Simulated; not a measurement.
**Putting H into FePt**

Level of theory: DFT r2SCAN, scalar-relativistic, plane waves, PAW.

Cutoff 500 eV; k points 14×14×10 on the computed 2-atom cell (Γ-centred); Gaussian smearing, width 0.10 eV; collinear spin from starting moments 3.62 0.43 μB for the host; each changed cell takes a mesh and smearing chosen by its own gap and starts from the host's moments or customary ones, or runs without spin. Cells and atoms are relaxed to the nearest stationary point that keeps the symmetry of their start (forces under 0.02 to 0.04 eV/Å, stress under 0.1 to 0.2 GPa); energies are at zero smearing, without zero-point or thermal terms.

Relaxed host (gap on the mesh 0 eV):

```yaml
crystal:
  lattice:
    - [2.73582, 0.00000, 0.00000]
    - [0.00000, 2.73582, 0.00000]
    - [0.00000, 0.00000, 3.71850]
  atoms:
    - { symbol: Fe, position: [0.00000, 0.00000, 0.00000] }
    - { symbol: Pt, position: [0.50000, 0.50000, 0.50000] }
```

Cases: (1) 1 H in a 1×1×1 repeat of the cell, at (0.000 0.000 0.500) in fractions of that repeat, 1.86 Å from the nearest atom of the relaxed host; (2) 1 H in a 1×1×1 repeat of the cell, at (0.500 0.500 0.000) in fractions of that repeat, 1.86 Å from the nearest atom of the relaxed host; (3) 1 H in a 2×2×1 repeat of the cell, at (0.000 0.000 0.500) in fractions of that repeat, 1.86 Å from the nearest atom of the relaxed host; (4) 1 H in a 2×2×1 repeat of the cell, at (0.250 0.250 0.000) in fractions of that repeat, 1.86 Å from the nearest atom of the relaxed host.

The table gives the energy per H taken from half an H2 molecule (negative: uptake is favourable), the swelling and the final surroundings.

```csv
case,formula,energy per H (eV),ΔV (%),principal strains (%),nearest host atoms of the first H,moment (μB/cell)
1,FeHPt,0.88,+11.5,+12.0 -0.2 -0.2,6 (FePt) from 1.93 Å,3.3
2,FeHPt,0.48,+8.1,+3.5 +2.2 +2.2,6 (FePt) from 1.92 Å,3.5
3,Fe4HPt4,0.72,+2.4,+2.9 -0.2 -0.2,6 (FePt) from 1.91 Å,14.0
4,Fe4HPt4,0.44,+1.9,+1.1 +0.4 +0.4,6 (FePt) from 1.88 Å,14.1
```

Each ion keeps what symmetry its start has, so a lower place off a symmetric site can be missed, above all for H.

Relaxed structure of case 4, the lowest per ion:

```xyz
9
Lattice="5.4955 0.0000 0.0000 0.0000 5.4955 0.0000 0.0000 0.0000 3.7582" Properties=species:S:1:pos:R:3 pbc="T T T"
Fe    2.7933   -0.0455    0.0000
Fe    2.7933    2.7933    0.0000
Fe   -0.0455   -0.0455    0.0000
Fe   -0.0455    2.7933    0.0000
Pt    1.3739    1.3739    1.8791
Pt    1.3739    4.1216    1.8791
Pt    4.1216    1.3739    1.8791
Pt    4.1216    4.1216    1.8791
H     1.3739    1.3739    0.0000
```

The state reached may not be the lowest one. Spin-orbit coupling is left out. Only parallel moments were tried here.

Cost: 5 runs of about 10 core-minutes in all, on AMD EPYC 9R45 (Zen 5) (shared hosts).